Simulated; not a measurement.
# AlGaN$_{2}$: N jump into a vacancy

Theory: DFT PBE, scalar-relativistic, plane waves, PAW. Settings: plane waves to 420 eV, k-mesh 4×4×4 (Γ-centred), Gaussian smearing 0.05 eV. No spin polarisation.

The perfect supercell:

```
Al Ga N
1.0
     1.58611   -2.74722    5.14278
     1.58611   -2.74722   -5.14278
     3.17222    5.49445    0.00000
Al Ga N
4 4 8
Direct
  0.99965 0.00035 0.50000
  0.49965 0.50035 0.50000
  0.99965 0.00035 0.00000
  0.49965 0.50035 0.00000
  0.91530 0.41803 0.33333
  0.41530 0.91803 0.33333
  0.91530 0.41803 0.83333
  0.41530 0.91803 0.83333
  0.72250 0.61083 0.33333
  0.22250 0.11083 0.33333
  0.72250 0.61083 0.83333
  0.22250 0.11083 0.83333
  0.81409 0.18591 0.50000
  0.31409 0.68591 0.50000
  0.81409 0.18591 0.00000
  0.31409 0.68591 0.00000
```

Atom 9 (N) is removed, leaving a vacancy of charge +3 (uniform background), and atom 13 jumps 3.09 Å into it. The vacancy and the half-way point are each relaxed at fixed cell, keeping their symmetry. The supercell is small, and one in 8 of its N atoms is missing.

How high does the half-way point lie?

Symmetry doesn't hold the atom half-way in this supercell: it slides off along the path as the atoms relax and goes on to the other site, so this start gives no barrier.

Cost: 2 runs of about 17 core-minutes in all, on Arm Neoverse V1 (shared hosts).